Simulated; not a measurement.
# TiPd2 (I4/mmm): reference runs

Aim: a first look at TiPd2 with PBE, on the cell as given and on a disturbed one.

Everything below comes from runs of the program. Logs are shortened: lines on timing, memory, paths and dates and some standing lists are left out, and cuts for length are marked.

### Step 1. Starting point

The structure is tetragonal, space group I4/mmm (No. 139). Conventional cell: a = 3.275 Å, b = 3.275 Å, c = 8.776 Å, α = 90.00°, β = 90.00°, γ = 90.00°. Around Pd (site symmetry 4mm) lie 5 Ti at 2.69 to 3.01 Å and 5 Pd at 2.75 to 2.83 Å. Around Ti (site symmetry 4/mmm) lie 10 Pd at 2.69 to 3.01 Å.

The cell comes from a database or a generator and needn't be the stable form of this composition.

### Step 2. Single point, PBE

input.yaml reads:

```yaml
crystal:
  lattice:
    - [-1.637398, 1.637398, 4.388233]
    - [1.637398, -1.637398, 4.388233]
    - [1.637398, 1.637398, -4.388233]
  atoms:
    - { symbol: Pd, position: [0.343135, 0.343135, 0.0] }
    - { symbol: Pd, position: [0.656865, 0.656865, 0.0] }
    - { symbol: Ti, position: [0.0, 0.0, 0.0] }
hamiltonian:
  xc: pbe
  pseudopotentials: { kind: paw }
kpoints:
  mp_grid: { grid: [11, 11, 11] }
scf:
  occupations: { method: fermi_dirac, width: 0.05 }
output:
  forces: true
  stress: true
  eigenvalues: true
```

Potentials or basis: built-in PAW.

Run with:

```sh
dft run input.yaml --threads 2 --pin off --max-ram 5120MiB --backend cpu --events-out ev --progress --plain --runs-dir out
```

Standard output:

```text
Warning: RAYON_NUM_THREADS=2 ignored (pool sized by the plan → 2); use --threads N
basis.fft_grid_basis auto: the FFT boxes are laid along the combinations [[1, 0, 1], [0, 1, 1], [0, 0, 1]] of the cell's own vectors, 3.275, 3.275 and 4.962 Å long. The dense box has 24×24×36 points. Along the cell's own vectors, as sized, it would have 36×36×36, 2.25 times as many. Of the 16 symmetry operations that the crystal satisfies within crystal.symmetry.tolerance (time reversal apart; of a slab, those that keep its plane) the dense box along the cell's own vectors carries 16, and the one as laid loses 12 of those. basis.fft_grid_basis: typed keeps the cell's own vectors: state it where this run's energies or levels are differenced outside the engine with another run's, or held beside a run that keeps those vectors.
Engine: dft, x86_64-unknown-linux-gnu
Pseudopotentials: kind: paw
Pseudopotential: Pd, paw, valence charge 18, recommended cutoff 420 eV (normal), Pd.paw
Pseudopotential: Ti, paw, valence charge 12, recommended cutoff 420 eV (normal), Ti.paw
Functional definition: PBE
  parameter kappa = 0.804
  parameter beta = 0.06672455060314922
  exchange = pbe_x(kappa = kappa, mu = beta*pi^2/3)
  correlation = pbe_c(beta = beta)
Crystal: 3 atoms, lattice volume = 47.061 Å³
Basis set: ecut = 420 eV, 939 PW (Γ), FFT grids on a1+a3, a2+a3, a3, exchange–correlation on 48×48×72 points (8 copies of the dense FFT grid, shifted against one another)
Bands: 29, of which v1, the nominal top of the filled ones, is band 24 counted from 1 (23 counted from 0)
Symmetry: 16 space group operations
Space group: I4/mmm (ITA 139), of the structure as read, at distance tolerance 3.6e-5 Å
k-points: 126 of 1331
Non-local potential: Pd, projectors of the file, l = 0: 2, l = 1: 2, l = 2: 2, l = 3: 1
Non-local potential: Ti, projectors of the file, l = 0: 3, l = 1: 2, l = 2: 3, l = 3: 1
PAW form: soft (Blöchl's): semilocal exchange-correlation on the pseudo side does not see the compensation charge
PAW one-centre angular grid: Pd, 590 points (default); XC on 64 Gauss nodes
PAW one-centre angular grid: Ti, 590 points (default); XC on 64 Gauss nodes
Initial density: superposition of atomic densities (neutral atoms: chi_scale 0, normalization atom), corrected by the library's trained network
Initial wavefunctions: pseudopotential atomic-orbital guess
Functional: x = pbe(κ = 0.804, μ = 0.2195149727645171), c = pbe(β = 0.06672455060314922)
SCF iter   1: F=—  HF=-16447.250433 eV  |F-HF|=—  |Δ(HF+E_count)|=         —  Δρ=6.23e-3  dr2=9.20e-3  ethr=1.77e-3  ⟨swp⟩=5.4  Hψ=13228  notcnv=0
preconditioner: auto → Kerker (q_TF=auto, 2.737 Å⁻¹)  [metal: Δε(μ)=0.018 eV  Ē_g=4.672 eV  σ=0.050 eV  W_gap=0.09  n_scr=14 (ndim 8)  ℏωp=26.5 eV  f_vac=0.000  D(μ)=2.42/eV (n_scr^D=24)]
SCF iter   2: F=—  HF=-16447.250659 eV  |F-HF|=—  |Δ(HF+E_count)|=   2.26e-4  Δρ=3.38e-3  dr2=3.15e-3  ethr=1.92e-5  ⟨swp⟩=1.6  Hψ=5155  notcnv=0
SCF iter   3: F=—  HF=-16447.250460 eV  |F-HF|=—  |Δ(HF+E_count)|=   1.99e-4  Δρ=5.08e-4  dr2=1.50e-4  ethr=6.56e-6  ⟨swp⟩=2.1  Hψ=5078  notcnv=0
SCF iter   4: F=—  HF=-16447.250445 eV  |F-HF|=—  |Δ(HF+E_count)|=   1.60e-5  Δρ=1.42e-4  dr2=1.20e-5  ethr=3.14e-7  ⟨swp⟩=2.0  Hψ=5086  notcnv=0
SCF iter   5: F=—  HF=-16447.250447 eV  |F-HF|=—  |Δ(HF+E_count)|=   2.02e-6  Δρ=4.18e-5  dr2=6.94e-7  ethr=2.49e-8  ⟨swp⟩=2.3  Hψ=5049  notcnv=0
SCF iter   6: F=-16447.250446 eV  HF=-16447.250447 eV  |F-HF|=1.58e-8  |Δ(HF+E_count)|=   1.90e-8  Δρ=1.22e-5  dr2=4.15e-8  ethr=2.08e-10  ⟨swp⟩=4.9  Hψ=13101  notcnv=0
SCF 1 converged in 6 iterations: F = -16447.250446 eV  dr2 = 4.15e-8
SCF converged after 6 iterations
Free energy (F): -16447.250446 eV
Harris-Foulkes:  -16447.250447 eV  (|F-HF|=1.58e-8)
Internal energy: -16447.231023 eV  (E = F + TS)
E sigma→0 (E₀):  -16447.240735 eV
Entropy (-TS):   -0.019423 eV (-6.474 meV/atom)
Fermi energy:    17.578851 eV
--- Per-component energies (eV) ---
  E_band       = -481.348515
  E_kinetic    = 1300.019735
  E_local      = -4588.013819  (includes V_loc(G=0)·N_el)
  E_nonlocal   = 438.733761
  E_hartree    = 1871.668748
  E_xc         = -436.200219
  E_vxc        = -547.000185  (∫ρ·V_xc dr)
  E_paw        = -8546.816591  (= ΣΔE_a)
  E_vpaw       = -828.435486  (= ΣTr[D̂ρ^β])
  E_aug_tail   = 0.000556  (compensation charges beyond the density's cutoff)
  E_ewald      = -6486.623194
  E_smearing   = -0.019423  (= −TS)
  E_closure    = -0.000000  (closes the sum)
  Σ components = -16447.250446   (vs F -16447.250446, Δ=0.00e0)
--- Forces (eV/Å), atoms counted from 1 ---
  atom   1  Pd    -0.00000000    -0.00000000     0.03240257
  atom   2  Pd     0.00000000    -0.00000000    -0.03240257
  atom   3  Ti     0.00000000     0.00000000    -0.00000000
  max |Σ_I F_I| component: 6.94e-17 eV/Å
--- Stress (GPa, compression-positive) ---
       -0.835328       0.000000       0.000000
        0.000000      -0.835328      -0.000000
        0.000000      -0.000000      -1.337049
  P = ⅓ Tr σ = -1.0026 GPa (-10.026 kbar)
--- Band table (eV; the first three rows and the last of 126) ---
  k-point 0: bands = ["-66.8734", "-66.8401", "-39.7807", "-32.6571", "-32.6195", "-32.6195", "-32.5462", "-32.5462", "-32.4659", "-16.0126", "-15.9539", "-15.9539", "10.5720", "13.3739", "13.5677", "13.8532", "14.1578", "14.4533", "14.9648", "14.9648", "15.2298", "15.2298", "16.1061", "17.0751", "18.4783", "18.4783", "18.4805", "19.6298", "22.3978"]
  k-point 1: bands = ["-66.8722", "-66.8408", "-39.7794", "-32.6588", "-32.6228", "-32.6173", "-32.5507", "-32.5474", "-32.4655", "-16.0104", "-15.9629", "-15.9619", "10.8483", "13.4479", "13.6749", "13.8549", "14.0973", "14.4571", "14.9269", "14.9338", "14.9655", "15.3394", "15.8976", "17.2194", "18.4663", "18.5128", "18.6910", "19.6821", "22.7051"]
  k-point 2: bands = ["-66.8690", "-66.8427", "-39.7757", "-32.6620", "-32.6316", "-32.6093", "-32.5642", "-32.5504", "-32.4663", "-16.0051", "-15.9859", "-15.9831", "11.5884", "13.6634", "13.7634", "13.8955", "13.9593", "14.5475", "14.5634", "14.6799", "14.8636", "15.5860", "15.9546", "17.3919", "18.3918", "18.6433", "18.9269", "19.5999", "23.5059"]
  k-point 125: bands = ["-66.8635", "-66.8497", "-39.7808", "-32.6349", "-32.6288", "-32.5708", "-32.5597", "-32.5365", "-32.5267", "-16.0154", "-15.9622", "-15.9529", "12.5825", "12.6133", "12.6994", "12.9148", "14.1836", "14.4060", "14.7198", "14.9879", "15.5700", "15.8877", "15.9501", "16.8056", "18.1740", "19.2680", "19.3460", "19.4530", "19.6606"]
```

Wall time 3.6 s (2 threads of Intel Xeon at 2.70GHz, shared host); peak memory 0.44 GiB.

Results:

| Quantity | Value |
| --- | --- |
| Free energy | -16447.2504 eV |
| Pressure | -1.0 GPa |
| Largest force | 0.032 eV/Å |
| Band gap on the k mesh | none (metal or under the smearing width) |

Forces on the atoms (eV/Å):
```
Pd   0.000  0.000  0.032
Pd   0.000  0.000 -0.032
Ti   0.000  0.000  0.000
```

### Step 3. Single point, PBE (atoms moved at random, drawn with an rms of 0.05 Å)

input.yaml reads:

```yaml
crystal:
  lattice:
    - [-1.637398, 1.637398, 4.388233]
    - [1.637398, -1.637398, 4.388233]
    - [1.637398, 1.637398, -4.388233]
  atoms:
    - { symbol: Pd, position: [0.361259, 0.342768, 0.009118] }
    - { symbol: Pd, position: [0.653776, 0.661672, 0.008241] }
    - { symbol: Ti, position: [-0.010956, -0.002679, -0.001909] }
hamiltonian:
  xc: pbe
  pseudopotentials: { kind: paw }
kpoints:
  mp_grid: { grid: [11, 11, 11] }
scf:
  occupations: { method: fermi_dirac, width: 0.05 }
output:
  forces: true
  stress: true
  eigenvalues: true
  write_density: true
  write_potential: true
  elf: true
  volumetric_format: npy
```

Potentials or basis: built-in PAW.

Run with:

```sh
dft run input.yaml --threads 2 --pin off --max-ram 5120MiB --backend cpu --events-out ev --progress --plain --runs-dir out
```

Standard output:

```text
Warning: RAYON_NUM_THREADS=2 ignored (pool sized by the plan → 2); use --threads N
[... 9 set-up lines as earlier in the session ...]
Crystal: 3 atoms, lattice volume = 47.061 Å³
Basis set: ecut = 420 eV, 939 PW (Γ), exchange–correlation on 72×72×72 points (8 copies of the dense FFT grid, shifted against one another)
Bands: 29, of which v1, the nominal top of the filled ones, is band 24 counted from 1 (23 counted from 0)
Symmetry: 1 space group operations
Space group: P1 (ITA 1), of the structure as read, at distance tolerance 3.6e-5 Å
k-points: 666 of 1331 (time reversal used)
[... 8 set-up lines as earlier in the session ...]
SCF iter   1: F=—  HF=-16447.215903 eV  |F-HF|=—  |Δ(HF+E_count)|=         —  Δρ=6.10e-3  dr2=9.36e-3  ethr=1.77e-3  ⟨swp⟩=5.4  Hψ=69601  notcnv=0
preconditioner: auto → Kerker (q_TF=auto, 2.737 Å⁻¹)  [metal: Δε(μ)=0.001 eV  Ē_g=4.718 eV  σ=0.050 eV  W_gap=0.00  n_scr=14 (ndim 8)  ℏωp=26.5 eV  f_vac=0.000  D(μ)=2.26/eV (n_scr^D=24)]
SCF iter   2: F=—  HF=-16447.216096 eV  |F-HF|=—  |Δ(HF+E_count)|=   1.94e-4  Δρ=3.30e-3  dr2=3.28e-3  ethr=1.95e-5  ⟨swp⟩=1.6  Hψ=27293  notcnv=0
SCF iter   3: F=—  HF=-16447.215836 eV  |F-HF|=—  |Δ(HF+E_count)|=   2.61e-4  Δρ=4.91e-4  dr2=1.49e-4  ethr=6.84e-6  ⟨swp⟩=2.0  Hψ=27095  notcnv=0
SCF iter   4: F=—  HF=-16447.215819 eV  |F-HF|=—  |Δ(HF+E_count)|=   1.70e-5  Δρ=1.39e-4  dr2=1.17e-5  ethr=3.11e-7  ⟨swp⟩=2.0  Hψ=26804  notcnv=0
SCF iter   5: F=—  HF=-16447.215816 eV  |F-HF|=—  |Δ(HF+E_count)|=   2.71e-6  Δρ=4.47e-5  dr2=8.54e-7  ethr=2.45e-8  ⟨swp⟩=2.4  Hψ=29148  notcnv=0
SCF iter   6: F=-16447.215816 eV  HF=-16447.215816 eV  |F-HF|=2.10e-8  |Δ(HF+E_count)|=   4.44e-8  Δρ=1.33e-5  dr2=5.21e-8  ethr=2.08e-10  ⟨swp⟩=8.5  Hψ=120458  notcnv=0
SCF 1 converged in 6 iterations: F = -16447.215816 eV  dr2 = 5.21e-8
SCF converged after 6 iterations
Free energy (F): -16447.215816 eV
Harris-Foulkes:  -16447.215816 eV  (|F-HF|=2.10e-8)
Internal energy: -16447.197548 eV  (E = F + TS)
E sigma→0 (E₀):  -16447.206682 eV
Entropy (-TS):   -0.018268 eV (-6.089 meV/atom)
Fermi energy:    17.587475 eV
--- Per-component energies (eV) ---
  E_band       = -482.284345
  E_kinetic    = 1300.612192
  E_local      = -4598.422169  (includes V_loc(G=0)·N_el)
  E_nonlocal   = 438.695680
  E_hartree    = 1876.314405
  E_xc         = -436.362148
  E_vxc        = -547.216530  (∫ρ·V_xc dr)
  E_paw        = -8546.897877  (= ΣΔE_a)
  E_vpaw       = -828.593650  (= ΣTr[D̂ρ^β])
  E_aug_tail   = 0.000538  (compensation charges beyond the density's cutoff)
  E_ewald      = -6481.138170
  E_smearing   = -0.018268  (= −TS)
  E_closure    = 0.000000  (closes the sum)
  Σ components = -16447.215816   (vs F -16447.215816, Δ=0.00e0)
--- Forces (eV/Å), atoms counted from 1 ---
  atom   1  Pd     0.14185147    -0.25123269    -0.68853486
  atom   2  Pd    -0.10358682     0.02969111     0.36749854
  atom   3  Ti    -0.03826710     0.22154508     0.32101165
  max |Σ_I F_I| component: 2.47e-5 eV/Å
--- Stress (GPa, compression-positive) ---
       -0.551217      -0.114340       0.112180
       -0.114340      -0.584920      -0.044833
        0.112180      -0.044832       1.436884
  P = ⅓ Tr σ = 0.1002 GPa (1.002 kbar)
--- Band table (eV; the first three rows and the last of 666) ---
  k-point 0: bands = ["-66.9506", "-66.8169", "-39.7609", "-32.7123", "-32.6902", "-32.6859", "-32.5335", "-32.5318", "-32.4679", "-16.0017", "-15.9355", "-15.9349", "10.5792", "13.3752", "13.5989", "13.7364", "14.0896", "14.4262", "14.9803", "15.0085", "15.1574", "15.1641", "16.0062", "16.9718", "18.4310", "18.4871", "18.6083", "19.7124", "22.4052"]
  k-point 1: bands = ["-66.9502", "-66.8168", "-39.7596", "-32.7141", "-32.6934", "-32.6839", "-32.5362", "-32.5337", "-32.4679", "-15.9994", "-15.9442", "-15.9434", "10.8552", "13.4461", "13.7010", "13.7597", "14.0544", "14.4337", "14.7984", "14.9626", "15.0014", "15.2480", "15.8110", "17.1645", "18.4655", "18.5660", "18.7427", "19.7531", "22.6677"]
  k-point 2: bands = ["-66.9491", "-66.8167", "-39.7560", "-32.7174", "-32.7005", "-32.6807", "-32.5436", "-32.5387", "-32.4695", "-15.9941", "-15.9677", "-15.9647", "11.5918", "13.6412", "13.7189", "13.8496", "14.0185", "14.4405", "14.5194", "14.6572", "14.9008", "15.4586", "15.8926", "17.3741", "18.3953", "18.7054", "19.0015", "19.6464", "23.4283"]
  k-point 665: bands = ["-66.9476", "-66.8166", "-39.7513", "-32.7203", "-32.7020", "-32.6852", "-32.5490", "-32.5413", "-32.4794", "-16.0251", "-15.9884", "-15.9621", "12.8048", "13.0595", "13.6770", "13.7960", "13.8998", "14.4068", "14.6205", "14.8163", "15.4622", "15.8566", "16.3278", "17.3915", "18.1851", "18.7687", "19.2902", "19.5450", "21.7757"]
```

rho_z.tsv:

```text
# z_ang	rho[e/angstrom^3]
# format = dft-planar-average/11
# lattice	-1.637398000	1.637398000	4.388233000
# lattice	1.637398000	-1.637398000	4.388233000
# lattice	1.637398000	1.637398000	-4.388233000
# sites	3
# site	46	-0.015347331	0.045206921	3.049422606
# site	46	0.026422692	0.000564902	5.736328895
# site	22	0.010426950	-0.016678536	-0.051456420
0.000000	2.217667e0
0.137826	2.202906e0
0.275651	2.138952e0
0.413477	2.028263e0
0.551303	1.875649e0
0.689129	1.688767e0
0.826954	1.478235e0
0.964780	1.257112e0
1.102606	1.039653e0
1.240432	8.394303e-1
1.378257	6.671501e-1
1.516083	5.288121e-1
1.653909	4.249580e-1
1.791735	3.514601e-1
1.929560	3.015978e-1
2.067386	2.685174e-1
2.205212	2.470292e-1
2.343038	2.341758e-1
2.480863	2.287484e-1
2.618689	2.304413e-1
2.756515	2.393617e-1
2.894341	2.562466e-1
3.032166	2.832187e-1
3.169992	3.245022e-1
3.307818	3.863860e-1
3.445644	4.759967e-1
3.583469	5.990583e-1
3.721295	7.574571e-1
3.859121	9.476668e-1
3.996947	1.160720e0
4.134772	1.383672e0
4.272598	1.601883e0
4.410424	1.801267e0
4.548250	1.969936e0
4.686075	2.099005e0
4.823901	2.182650e0
```

Wall time 66 s (2 threads of Intel Xeon at 2.70GHz, shared host); peak memory 1 GiB.

What came out:

```
Free energy            : -16447.2158 eV
Pressure               : 0.1 GPa
Largest force          : 0.747 eV/Å
Band gap on the k mesh : none (metal or under the smearing width)
```

Forces in eV/Å, atoms in the order of the input:
```
Pd   0.142 -0.251 -0.689
Pd  -0.104  0.030  0.367
Ti  -0.038  0.222  0.321
```

Levels at points of the mesh, in eV from the Fermi level:
```csv
k point,band 20,band 21,band 22,band 23,band 24,band 25,band 26,band 27,band 28,band 29
"(0.00, 0.00, 0.00)",-2.58,-2.43,-2.42,-1.58,-0.62,0.84,0.90,1.02,2.12,4.82
```
